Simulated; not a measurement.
The system is CuO (Tenorite).

```xyz
4
Lattice="2.3447 -1.7134 0.0000 2.3447 1.7134 0.0000 -0.8606 0.0000 5.0594" Properties=species:S:1:pos:R:3 pbc="T T T"
Cu    0.7420   -0.8457    2.5297
Cu    1.1723    0.8457    0.0000
O     1.6421    0.2841    3.8133
O     2.0724   -0.2841    1.2836
```

Base run:

* Program: an electronic-structure code
* Functional: PBEsol
* Potentials or basis: all-electron LAPW, scalar-relativistic
* Cutoff: 426 eV (chosen from the basis error)
* Basis error allowed: 0.002 eV/atom
* k mesh: 10 × 10 × 5
* Occupations: fermi-dirac, width 0.05 eV
* Spin: no spin polarisation
* Hubbard terms: Cu d U = 2 eV

Its results: band gap on the k mesh none (metal or under the smearing width); pressure -1.9 GPa; largest force 0.757 eV/Å.

Q: After a change of settings the same cell gave: band gap on the k mesh none (metal or under the smearing width); pressure -0.8 GPa; largest force 0.779 eV/Å. Which change was it?
A. hubbard terms from Cu d U = 2 eV to none
B. hubbard terms from Cu d U = 2 eV to Cu d U = 8 eV
C. hubbard terms from Cu d U = 2 eV to Cu d U = 4 eV

A: C.

Caveats: U is the effective U less J, on atomic orbitals that reach past the spheres; the run has no spin polarisation; U without spin polarisation on a metal has little footing.

Timing: 5 timed runs behind this (inputs of 4 atoms) took 61 to 81 s of wall time each (median 75 s), on 2 threads of AMD EPYC 7R13 (Zen 3). Launch command: `dft run input.yaml --threads 2 --pin off --max-ram 8192MiB --backend cpu --events-out ev --progress --plain --runs-dir out`. The hosts were shared with other jobs. The program was a development build.
